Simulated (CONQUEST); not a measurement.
ZnO (zincite):

```
Zn O
1.0
     3.24931    0.00000    0.00000
     0.00000    5.20571    0.00000
     0.00000    0.00000    5.62797
Zn O
4 4
Direct
  0.00653 0.99235 0.33478
  0.50653 0.99235 0.83478
  0.49192 0.51416 0.15967
  0.99192 0.51416 0.65967
  0.01070 0.88788 0.66585
  0.51070 0.88788 0.16585
  0.49482 0.38486 0.84030
  0.99482 0.38486 0.34031
```

The cell isn't the ideal one: atoms moved at random, drawn with an rms of 0.05 Å.

Base run:

| Item | Value |
| --- | --- |
| Program | CONQUEST 1.3 |
| Functional | PBE |
| Potentials or basis | PseudoDojo NC PBE, DZP, multi-site functions of range 5 bohr, grid cutoff 150 Ha |
| k mesh | 8 × 5 × 5 |
| Occupations | fermi-dirac, width 0.05 eV |
| Spin | no spin polarisation |

Its results: band gap on the k mesh 1.36 eV; pressure 10.3 GPa; largest force 1.133 eV/Å.

The run is repeated on the same cell with these changes: potentials or basis from PseudoDojo NC PBE, DZP, multi-site functions of range 5 bohr, grid cutoff 150 Ha to PseudoDojo NC PBE, DZP, multi-site functions of range 12 bohr, grid cutoff 150 Ha. What comes out?

Band gap on the k mesh 0.83 eV; pressure 9.0 GPa; largest force 1.119 eV/Å.

Caveats: multi-site functions contract the basis, which raises the energy a little and makes forces and stress less exact; the basis of atomic orbitals isn't converged, which shifts pressures, moduli and gaps; an odd mesh through Γ misses points on the zone boundary, where band edges often lie (some runs); the box holds several primitive cells, so bands are folded and the points are those of the box's own zone (some runs).

Of two timed runs behind this (PBE single point), the shorter took 73 s of wall time and the longer 5.4 min, on one thread of Intel Xeon 6975P-C (Granite Rapids). Launch command: `Conquest`. The hosts were shared with other jobs, which can slow a run.
